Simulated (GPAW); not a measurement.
# InAs (F-43m) in GPAW: a series of runs

One crystal, InAs, is run at these levels: PBE, BLYP; tasks: single point, relaxation of cell and atoms.

Program: GPAW 26.7.0. These are calculated values, not measurements. Logs are shortened: lines on timing, memory, paths and dates and some standing lists are left out, and cuts for length are marked. The log counts tension as positive stress, the text compression.

**What was measured.**

A printed reference work, data compilation reports, for a bulk crystal of InAs at 4.2 K: band gap 0.418 eV (direct).

How close the calculation comes is told below.

### 1 Starting point

It takes space group F-43m (No. 216, cubic). The conventional cell has a = 6.036 Å, b = 6.036 Å, c = 6.036 Å, α = 90.00°, β = 90.00°, γ = 90.00°. Around In (site symmetry -43m) lie 4 As at 2.61 Å. As (site symmetry -43m) is surrounded by 4 In at 2.61 Å.

### 2 Single point, PBE

The input, run.py:

```python
from ase import Atoms
from ase.dft.bandgap import bandgap
from ase.io import write
from ase.units import GPa
from gpaw import GPAW, PW

atoms = Atoms(['In', 'As'],
              cell=[[0.0, 3.018, 3.018],
                    [3.018, 0.0, 3.018],
                    [3.018, 3.018, 0.0]],
              scaled_positions=[[0.0, 0.0, 0.0],
                                [0.75, 0.75, 0.75]],
              pbc=True)

calc = GPAW(mode=PW(340),
            xc='PBE',
            kpts={'size': (6, 6, 6), 'gamma': True},
            occupations={'name': 'fermi-dirac', 'width': 0.05},
            nbands=18,
            convergence={'density': 1e-05, 'energy': 1e-05},
            maxiter=80,
            txt='gpaw.txt')
atoms.calc = calc
energy = atoms.get_potential_energy()
forces = atoms.get_forces()
stress = atoms.get_stress()
calc.write('gs.gpw')
write('result.traj', atoms)
print(f'Energy: {energy:.6f} eV')
print('Forces (eV/A):')
print(forces.round(4))
print('Stress (GPa):', (stress / GPa).round(3))
print('Fermi level:', round(calc.get_fermi_level(), 4), 'eV')
print(f'Gap: {bandgap(calc)[0]:.4f} eV, direct: {bandgap(calc, direct=True)[0]:.4f} eV')
```

Potentials or basis: GPAW PAW data sets (gpaw-data 1.2.1), pw.

Run with:

```bash
> OMP_NUM_THREADS=1 python run.py
```

gpaw.txt:

```text
__  _  _
 | _ |_)|_||  |
 |__||  | ||/\| - 26.7.0

Input parameters:
  mode=PW(ecut=340.0),
  convergence={'density': 1e-05, 'energy': 1e-05},
  kpts=MonkhorstPack(size=(6, 6, 6), gamma=True),
  maxiter=80,
  nbands=18,
  occupations=Occupations(name='fermi-dirac', width=0.05),
  xc=XC(name='PBE')

Diagonalizing LCAO Hamiltonian
Converting LCAO to pw mode

                     As

       In

Atoms  # Å, Bohr magnetons
|   | symbol |        x |        y |        z |    initial magnetic moments |
|---|--------|----------|----------|----------|-----------------------------|
| 0 |     In | 0.000000 | 0.000000 | 0.000000 | ( 0.0000,  0.0000,  0.0000) |
| 1 |     As | 4.527000 | 4.527000 | 4.527000 | ( 0.0000,  0.0000,  0.0000) |

Unit cell  # Å
| periodic |        x |        y |        z |  lengths |    angles |
|----------|----------|----------|----------|----------|-----------|
|      yes | 0.000000 | 3.018000 | 3.018000 | 4.268097 | 60.000000 |
|      yes | 3.018000 | 0.000000 | 3.018000 | 4.268097 | 60.000000 |
|      yes | 3.018000 | 3.018000 | 0.000000 | 4.268097 | 60.000000 |

Number of symmetries: 24
Symmetry operations  # r_c * U_cc + t_c -> r_c
|    | kind |            matrix            |
|----|------|------------------------------|
|  0 |  E   |  1, 0, 0,  0, 1, 0,  0, 0, 1 |
|  1 |  σ   |  1, 0, 0,  0, 0, 1,  0, 1, 0 |
|  2 |  σ   |  1, 0,-1,  0, 1,-1,  0, 0,-1 |
|  3 |  C3  |  1, 0,-1,  0, 0,-1,  0, 1,-1 |
|  4 |  C3  |  1,-1, 0,  0,-1, 1,  0,-1, 0 |
|  5 |  σ   |  1,-1, 0,  0,-1, 0,  0,-1, 1 |
|  6 |  σ   |  0, 1, 0,  1, 0, 0,  0, 0, 1 |
|  7 |  C3  |  0, 1, 0,  0, 0, 1,  1, 0, 0 |
|  8 |  C2  |  0, 1,-1,  1, 0,-1,  0, 0,-1 |
|  9 |  S4  |  0, 1,-1,  0, 0,-1,  1, 0,-1 |
| 10 |  C3  |  0, 0, 1,  1, 0, 0,  0, 1, 0 |
| 11 |  σ   |  0, 0, 1,  0, 1, 0,  1, 0, 0 |
| 12 |  S4  |  0, 0,-1,  1, 0,-1,  0, 1,-1 |
| 13 |  C3  |  0, 0,-1,  0, 1,-1,  1, 0,-1 |
| 14 |  S4  |  0,-1, 1,  1,-1, 0,  0,-1, 0 |
| 15 |  C2  |  0,-1, 1,  0,-1, 0,  1,-1, 0 |
| 16 |  C3  |  0,-1, 0,  1,-1, 0,  0,-1, 1 |
| 17 |  S4  |  0,-1, 0,  0,-1, 1,  1,-1, 0 |
| 18 |  S4  | -1, 1, 0, -1, 0, 1, -1, 0, 0 |
| 19 |  C3  | -1, 1, 0, -1, 0, 0, -1, 0, 1 |
| 20 |  C3  | -1, 0, 1, -1, 1, 0, -1, 0, 0 |
| 21 |  S4  | -1, 0, 1, -1, 0, 0, -1, 1, 0 |
| 22 |  σ   | -1, 0, 0, -1, 1, 0, -1, 0, 1 |
| 23 |  C2  | -1, 0, 0, -1, 0, 1, -1, 1, 0 |

BZ-sampling:
  Number of BZ points: 216
  Number of IBZ points: 16

  Monkhorst-Pack size: [6, 6, 6]
  Monkhorst-Pack shift: [0.08333333333333333, 0.08333333333333333, 0.08333333333333333]

K-points  # in reciprocal-cell coordinates
|     |                                coordinates |     weight |
|-----|--------------------------------------------|------------|
|   0 | (  0.00000000,   0.00000000,   0.00000000) | 0.00462963 |
|   1 | (  0.16666667,   0.16666667,   0.00000000) | 0.02777778 |
|   2 | (  0.16666667,   0.16666667,   0.16666667) | 0.03703704 |
|   3 | (  0.33333333,   0.16666667,   0.16666667) | 0.05555556 |
|   4 | (  0.33333333,   0.33333333,  -0.33333333) | 0.05555556 |
|   5 | (  0.33333333,   0.33333333,   0.00000000) | 0.02777778 |
|   6 | (  0.33333333,   0.33333333,   0.16666667) | 0.11111111 |
|   7 | (  0.33333333,   0.33333333,   0.33333333) | 0.03703704 |
|   8 | (  0.50000000,   0.33333333,  -0.33333333) | 0.11111111 |
|   9 | (  0.50000000,   0.33333333,  -0.16666667) | 0.05555556 |
| ... |                                            |            |
|  15 | (  0.50000000,   0.50000000,   0.50000000) | 0.01851852 |

Plane wave coefficients: 797
Cutoff: 340.0 eV

Spin-components: 1 (collinear spins)
Bands:           18
Projectors:      11
Spin-degeneracy: 2
Datatype:        complex128

Parallelization:
  kpt:    1
  domain: 1
  band:   1

Density:
  Valence electrons: 18.0
  Components: 1
  Grid points: [20 20 20]
  Charge: 0.0  # |e|

Potential:
  Grid points: [20 20 20]

species:
  In:
    name:    Indium
    Z:       49.0
    valence: 13
    core:    36
    charge:  0.0  # [|e|]
    compensation charges:
      type: gauss
      rc: 0.36  # [Å]
      lmax: 2
    cutoffs:
      filter: 2.09  # [Å]
      core: 2.48  # [Å]
    projectors
    | kind |    occ | energy [eV] | rcut [Å] |
    |------|--------|-------------|----------|
    |   5s |  2.000 |      -8.203 |    1.185 |
    |   5p |  1.000 |      -2.521 |    1.244 |
    |   4d | 10.000 |     -18.629 |    1.148 |
    |    s |        |      19.008 |    1.185 |
    |    p |        |      24.691 |    1.244 |
    |    d |        |       8.583 |    1.148 |

    Using partial waves for In as LCAO basis

  As:
    name:    Arsenic
    Z:       33.0
    valence: 5
    core:    28
    charge:  0.0  # [|e|]
    compensation charges:
      type: gauss
      rc: 0.33  # [Å]
      lmax: 2
    cutoffs:
      filter: 1.87  # [Å]
      core: 2.96  # [Å]
    projectors
    | kind |    occ | energy [eV] | rcut [Å] |
    |------|--------|-------------|----------|
    |   4s |  2.000 |     -14.487 |    1.058 |
    |   4p |  3.000 |      -5.196 |    1.058 |
    |    s |        |      12.725 |    1.058 |
    |    p |        |      22.016 |    1.058 |
    |    d |        |       0.000 |    1.058 |

    Using partial waves for As as LCAO basis

Reference energy: -221478.393260  # eV

eigensolver:
  PPCG
  Converge bands: occupied
  niter=2

density mixing:
  MSR1-Mixer
  Pratt-step length: 0.05
  Maximum mixing coefficient: 0.75
  Old densities: 10
  SVD Regularization: 0.005
  Good broyden scale: 1.0
  Trust region scale: 1.0
  Backstep threshold: 4.0
  History deletion threshold: 6.0
  Fourier metric: weight=20.0, sigma=0.015

occupation numbers:
  Fermi-Dirac:
    width: 0.0500  # eV

poisson solver:
  ecut: 2720.0  # eV

xc functional:
  name: PBE with 2 nearest neighbor stencil

convergence criteria:
- Maximum integral of absolute [dens]ity change: 1e-05 electrons / valence electron
- Maximum [total energy] change in last 3 cyles: 1e-05 eV / valence electron
- Maximum integral of absolute [eigenst]ate change: 4e-08 eV^2 / valence electron
maximum number of iterations: 80

SCF iterations
|iter     | |      energy | eigst |  dens |
|---------|-|-------------|-------|-------|
|iter:   1| |   -7.766703 | -0.48 |       |
|iter:   2| |   -7.720006 | -2.54 | -1.16 |
|iter:   3| |   -7.540572 | -2.11 | -1.20 |
|iter:   4| |   -7.541005 | -3.48 | -1.81 |
|iter:   5| |   -7.540995 | -4.36 | -2.35 |
|iter:   6| |   -7.541021c| -5.65 | -3.10 |
|iter:   7| |   -7.541024c| -6.78 | -3.55 |
|iter:   8| |   -7.541024c| -8.19c| -4.74 |
|iter:   9| |   -7.541024c| -8.62c| -5.40c|

Converged in 9 steps
Energy contributions relative to reference atoms: (reference = -221478.393260)

Energy contributions:
  Kinetic:          31.707263
  Coulomb:         -29.312803
  Zero:              0.525306
  External:          0.000000
  Xc:              -10.460311
  Entropy:          -0.000957
  Spinorbit:         0.000000
  ----------------------------
  Free energy:      -7.541503
  Extrapolated:     -7.541024

dipole moment: (-17.091493, -17.091493, -17.091493)  # |e|*Ang

Fermi level: 4.954
Eigenvalues  # (at kpt = [0.000, 0.000, 0.000])
| band index |      eig [eV] | occ [0-2] |
|------------|---------------|-----------|
|          0 |        -9.347 |     2.000 |
|        ... |               |           |
|          2 |        -9.347 |     2.000 |
|          3 |        -9.216 |     2.000 |
|          4 |        -9.216 |     2.000 |
|          5 |        -6.987 |     2.000 |
|          6 |         4.737 |     1.974 |
|          7 |         4.917 |     1.351 |
[... 8 lines left out ...]
|         16 |        15.407 |     0.000 |
|         17 |        15.407 |     0.000 |

No gap
No difference between direct/indirect transitions

Forces  # eV/Ang
|        x |       y |        z |
|----------|---------|----------|
| -0.00000 | 0.00000 | -0.00000 |  # In   0
|  0.00000 | 0.00000 |  0.00000 |  # As   1

Stress tensor  # eV/Ang^3
|         x |         y |         z |
|-----------|-----------|-----------|
| -0.009072 | -0.000000 | -0.000000 |
| -0.000000 | -0.009072 |  0.000000 |
| -0.000000 |  0.000000 | -0.009072 |

# Writing to gs.gpw (mode='')
```

It took 5.7 s on 1 thread of Arm Neoverse V1, shared host; peak memory 0.13 GiB.

The run converged, but some of its settings lie outside the range that counts as converged, so its numbers aren't taken as properties of the crystal.

What came out:

```
Free energy            : -7.5415 eV
Pressure               : 1.5 GPa
Band gap on the k mesh : none (metal or under the smearing width)
```

Caveat: the cutoff is short for stress and forces, so pressures can be off by a GPa or more; this crystal is a semiconductor, whose small gap the functional closes, so the metal is an error of the method.

### 3 Relaxation of cell and atoms, BLYP

The input, run.py:

```python
from ase import Atoms
from ase.filters import FrechetCellFilter
from ase.io import write
from ase.optimize import FIRE
from gpaw import GPAW, PW, setup_paths

setup_paths.insert(0, '.')

atoms = Atoms(['In', 'As'],
              cell=[[0.0, 3.018, 3.018],
                    [3.018, 0.0, 3.018],
                    [3.018, 3.018, 0.0]],
              scaled_positions=[[0.0, 0.0, 0.0],
                                [0.75, 0.75, 0.75]],
              pbc=True)

calc = GPAW(mode=PW(600),
            xc='BLYP',
            kpts={'size': (8, 8, 8), 'gamma': True},
            occupations={'name': 'fermi-dirac', 'width': 0.05},
            nbands=18,
            convergence={'density': 1e-05, 'forces': 0.0001},
            eigensolver='davidson',
            maxiter=150,
            txt='gpaw.txt')
atoms.calc = calc
opt = FIRE(FrechetCellFilter(atoms), trajectory='relax.traj', logfile='-')
done = opt.run(fmax=0.05, steps=40)
calc.write('gs.gpw')
write('result.traj', atoms)
print('Converged:', done)
print('Cell:', atoms.cell.cellpar().round(4))
print('Volume:', round(atoms.get_volume(), 4))
print(atoms.get_scaled_positions().round(5))
```

Potentials or basis: PAW data sets generated in the run's folder for this functional, pw.

Run with:

```bash
> gpaw-setup -f BLYP As In
> OMP_NUM_THREADS=1 python run.py
```

Wall time 5.2 min (1 thread of Arm Neoverse N1, shared host); peak memory 0.26 GiB.

Results (log left out):

```
Free energy                            : -6.7105 eV
Relaxed volume                         : 31.46 Å³/atom
Relaxed cell                           : a = 4.465 Å, b = 4.465 Å, c = 4.465 Å, α = 60.00°, β = 60.00°, γ = 60.00°
Space group after relaxing (to 0.05 Å) : F-43m (No. 216)
Energy gained by relaxing              : 76.7 meV/atom
Ionic steps                            : 12
Pressure after relaxing                : -0.2 GPa
Band gap on the k mesh                 : none (metal or under the smearing width)
```

The path:
```
step  energy change (eV)  largest force (eV/Å)  pressure (GPa)  volume (Å³)
   1              0.0000                0.0000            7.20        54.98
   2             -0.0421                0.0000            5.91        56.01
   3             -0.1007                0.0000            3.79        57.94
   4             -0.1434                0.0000            1.47        60.57
   5             -0.1520                0.0000           -0.56        63.57
   6             -0.1521                0.0000           -0.55        63.55
   7             -0.1523                0.0000           -0.52        63.50
   8             -0.1525                0.0000           -0.47        63.42
   9             -0.1528                0.0000           -0.41        63.32
  10             -0.1530                0.0000           -0.34        63.20
  11             -0.1532                0.0000           -0.26        63.07
  12             -0.1534                0.0000           -0.17        62.92
```

Final structure:
```xyz
2
Lattice="0.0000 3.1569 3.1569 3.1569 0.0000 3.1569 3.1569 3.1569 0.0000" Properties=species:S:1:pos:R:3 pbc="T T T"
In    0.0000    0.0000    0.0000
As    4.7354    4.7354    4.7354
```

Levels at points of the mesh, in eV from the Fermi level:
```
           k point  band 5  band 6  band 7  band 8  band 9  band 10  band 11  band 12  band 13  band 14
(0.00, 0.00, 0.00)  -14.10  -11.22   -1.05   -0.06   -0.06    -0.06     3.76     3.76     3.76     7.22
(0.50, 0.50, 0.00)  -14.08   -9.73   -5.43   -1.97   -1.97     1.78     1.97     8.23     8.23     8.40
(0.50, 0.50, 0.50)  -14.09  -10.13   -5.25   -0.87   -0.87     0.58     4.55     4.55     6.66     8.50
```

Caveat: the real-space grid changes only in steps as the cell moves; the volume moved by +14 % from the deposited cell, more than functionals usually miss; this crystal is a semiconductor, whose small gap the functional closes, so the metal is an error of the method. BLYP gives volumes clearly too large for solids.

[end of part 1 of 2]
